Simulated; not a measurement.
# Calculated field gradients at the nuclei for Si₃Mo₅

The cell is a Materials Project structure (computed, not necessarily an observed phase), atoms as given.

Space group P6_3/mcm (No. 193); a = 7.3200, c = 5.0677 Å, γ = 120.00°.

| site | Wyckoff | site symmetry | x | y | z |
| --- | --- | --- | --- | --- | --- |
| Si | 6g | m2m | 0.3929 | 0.3929 | 0.7500 |
| Mo7 | 4d | 3.2 | 0.6667 | 0.3333 | 0.0000 |
| Mo11 | 6g | m2m | 0.7602 | 0.7602 | 0.7500 |

One atom of each set is listed.

All values are calculated (DFT, PBE, plane waves and PAW (field gradients read without the response of the frozen cores, which leaves them typically 4 to 6 % off), scalar-relativistic, 420 eV cutoff, Γ-centred 5×5×7 k-points, Fermi–Dirac smearing 0.05 eV), not measured.

Conventions: |V_zz| ≥ |V_yy| ≥ |V_xx|, η = (V_xx − V_yy)/V_zz, C_Q = eQV_zz/h.

97Mo: I = 5/2, Q = 255.0 mb. Q values from Pyykkö, Mol. Phys. 116, 1328 (2018).

```csv
site,atoms,first shell,V_zz (10²¹ V/m²),η,C_Q (MHz)
Si,6,"9 Mo at 2.51–2.77 Å, 2 Si at 2.98 Å",3.43,0.61,–
Mo7,4,"2 Mo at 2.53 Å, 6 Si at 2.59 Å",-6.22,0.00,-38.4
Mo11,6,"5 Si at 2.51–2.77 Å, 10 Mo at 3.04–3.11 Å",-4.42,0.65,-27.2
```

An axis of threefold or higher order runs through Mo7, so V_zz lies along it and η is zero.

Si has no stable isotope with a ground-state quadrupole moment in the table, so no C_Q is given.

The run finds no gap above 0.1 eV (a metal, or nearly one), so the gradients can move by 10 % or more with the k-mesh. Without spin–orbit coupling (the program notes it for Mo) the gradients can shift by some per cent, and by up to a factor of two, as the program warns.

Cost: the run behind this (16 atoms in its input) needed 21 s of wall time on one thread of AMD EPYC 9R14 (Zen 4), with a peak memory of 0.72 GiB. Command: `dft run input.yaml --threads 1 --pin off --max-ram 3072MiB --backend cpu --events-out ev --progress --plain --runs-dir out`. The host was shared with other jobs. The program was a development build.
